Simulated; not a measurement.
# Te on a Si site in Si

Method: DFT PBE, scalar-relativistic, plane waves, PAW. (420 eV cutoff, 2×2×2 k-mesh, Gaussian smearing of 0.01 eV, collinear spin in charge +1 alone)

Host crystal, relaxed:

```
Si
1.0
     0.00000    2.73505    2.73505
     2.73505    0.00000    2.73505
     2.73505    2.73505    0.00000
Si
2
Direct
  0.75000 0.75000 0.75000
  0.50000 0.50000 0.50000
```

Supercell of 54 atoms, rows in host cell vectors: 3 0 -3; 0 0 -3; 0 3 -3. Atoms relax at the host's cell from a start displaced at random by 0.06 Å near the defect, so other minima may exist. The cell is small, so energies carry finite-size errors of tenths of an eV. The host's Kohn–Sham gap is 0.61 eV. Atoms are taken from and returned to the elements' standard states. Charged cells are corrected for image charges with the computed static dielectric tensor (mean 13.0) and aligned with the host's potential at far atoms (alignment terms reach 0.37 eV). No band-filling term is added, and the Fermi level counts from the host's valence band top.

Spin-orbit coupling is left out, which matters for the bands and energies of heavy elements.

Defect: Te on a Si site at (0.750, 0.750, 0.750) of the host cell.

(1) What is the formation energy of the neutral defect?

(2) Does the neutral defect carry a moment, and how do its surroundings relax?

(3) Charges +2, +1, 0 were computed. Which is stable where in the gap?

Answers

(1) 1.77 eV.

(2) The neutral run had no spin polarisation, so a moment wasn't tested. The nearest neighbours before are 4 Si at 2.37 Å; after relaxation the atoms near the site are 4 Si at 2.66 Å; the largest move is 0.30 Å.

(3) Among the charges computed the stable one is +2 at the valence band top, changing to +1 at 0.08 eV, changing to 0 at 0.47 eV. In charge +1 the cell has partly filled bands: a level of the defect may be part filled, the carrier may sit in the host's bands, or levels may cross between the k points, so transitions that involve it are doubtful. Levels between neighbouring charges: (+2/+1) 0.08 eV, (+1/0) 0.47 eV.

Cost: 4 runs of about 30 core-minutes in all, on Intel Xeon Platinum 8488C (Sapphire Rapids) (shared hosts).